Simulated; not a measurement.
## Notes on CsNbF$_{6}$

```
Cs F Nb
1.0
     3.89213    2.24712    2.69240
    -3.89213    2.24712    2.69240
     0.00000   -4.49424    2.69240
Cs F Nb
1 6 1
Cartesian
  0.0000 0.0000 0.0000
  -1.4514 0.3939 2.9501
  0.3845 -1.4539 2.9501
  1.0668 1.0600 2.9501
  1.4514 -0.3939 5.1271
  -0.3845 1.4539 5.1271
  -1.0668 -1.0600 5.1271
  0.0000 0.0000 4.0386
```

Method: LDA, no spin polarisation; PAW, plane waves to 420 eV, 5×5×5 Γ-centred mesh, gaussian occupations (width 0.0371 eV), atoms fixed.

What does the stress say?

The pressure is 4.0 GPa (compression positive), so with the atoms held at these fractions the cell would first expand; the forces are large, so a full relaxation may end otherwise.

Is it stable against the elements?

-3.35 eV an atom against the elements' usual phases (free molecules for gases, crystals otherwise, with no correction for O₂ or N₂), so it is bound against them; other compounds may still compete. Relaxing would lower it.

Give the Bader charges.

Bader charges in e: Cs +0.95, Nb +3.04, F -0.66. In the mean Nb gives up most and F takes most.

Is there a gap, and of what kind?

The gap is 6.20 eV, indirect (the least direct gap found is 6.27 eV).

Origin: a database entry at a rescaled volume.

The run behind this (8 atoms in its input) took 67 s of wall time on one thread (processor not recorded). The program was a development build.
